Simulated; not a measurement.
# NaCaAlSi₂O₇, one structure, two calculations

Cell: a Materials Project structure (computed, not necessarily an observed phase), taken as it stands.

Space group P2_1 (No. 4); a = 5.1126, b = 7.7101, c = 7.7234 Å, β = 91.29°.

```
site  Wyckoff  site symmetry       x       y       z
  Na       2a              1  0.5119  0.8367  0.4204
  Ca       2a              1  0.5191  0.1592  0.0992
  Al       2a              1  0.0018  0.4992  0.2497
 Si7       2a              1  0.9525  0.6425  0.6110
 Si9       2a              1  0.9531  0.3578  0.8959
 O11       2a              1  0.8264  0.5898  0.4214
 O13       2a              1  0.8011  0.4169  0.0754
 O15       2a              1  0.1828  0.6697  0.1536
 O17       2a              1  0.1947  0.3233  0.3267
 O19       2a              1  0.1718  0.9968  0.2499
 O21       2a              1  0.2655  0.6482  0.6266
 O23       2a              1  0.2672  0.3599  0.9130
```

One atom of each set is listed.

First run. Level of theory: DFT, PBE, plane waves and PAW, scalar-relativistic, 420 eV cutoff, Γ-centred 5×3×3 k-points, Fermi–Dirac smearing 0.02 eV.

```json
{"site": "Na", "V_zz (10²¹ V/m²)": "-0.58", "η": "0.45"}
{"site": "Ca", "V_zz (10²¹ V/m²)": "-2.42", "η": "0.26"}
{"site": "Al", "V_zz (10²¹ V/m²)": "1.99", "η": "0.06"}
{"site": "Si7", "V_zz (10²¹ V/m²)": "3.25", "η": "0.98"}
{"site": "Si9", "V_zz (10²¹ V/m²)": "-3.09", "η": "0.52"}
{"site": "O11", "V_zz (10²¹ V/m²)": "5.98", "η": "0.38"}
{"site": "O13", "V_zz (10²¹ V/m²)": "5.16", "η": "0.46"}
{"site": "O15", "V_zz (10²¹ V/m²)": "5.47", "η": "0.57"}
{"site": "O17", "V_zz (10²¹ V/m²)": "5.58", "η": "0.48"}
{"site": "O19", "V_zz (10²¹ V/m²)": "7.35", "η": "0.38"}
{"site": "O21", "V_zz (10²¹ V/m²)": "4.36", "η": "0.10"}
{"site": "O23", "V_zz (10²¹ V/m²)": "4.57", "η": "0.33"}
```

Second run. The same atoms and settings, except that the gradients are read without the response of the frozen cores to their surroundings (frozen_core: stored), which the first run includes.

Task: What does the second run give?

Result: 

```tsv
site	V_zz	η	change of V_zz
Na	-0.58	0.47	0.00
Ca	-2.41	0.27	+0.01
Al	1.94	0.06	-0.05
Si7	3.02	0.99	-0.23
Si9	-2.88	0.52	+0.21
O11	6.17	0.38	+0.19
O13	5.31	0.46	+0.15
O15	5.64	0.57	+0.17
O17	5.75	0.48	+0.17
O19	7.58	0.38	+0.23
O21	4.51	0.10	+0.15
O23	4.73	0.33	+0.16
```

The largest change of V_zz is on Si7, from 3.25 to 3.02. In per cent, |V_zz| changes by 0 on Na, -1 on Ca, -3 on Al, -7 on Si, +3 to +4 on O (all sites that start above 0.5).

The largest force is 0.3 eV/Å, so the atoms aren't at the calculated equilibrium and relaxing them would move these values.

Of two timed runs behind this (inputs of 24 atoms), the shorter took 96 s of wall time and the longer 97 s, on one thread of Arm Neoverse V1. Launch command: `dft run input.yaml --threads 1 --pin off --max-ram 2560MiB --backend cpu --events-out ev --progress --plain --runs-dir out`. The hosts were shared, and the program was a development build.
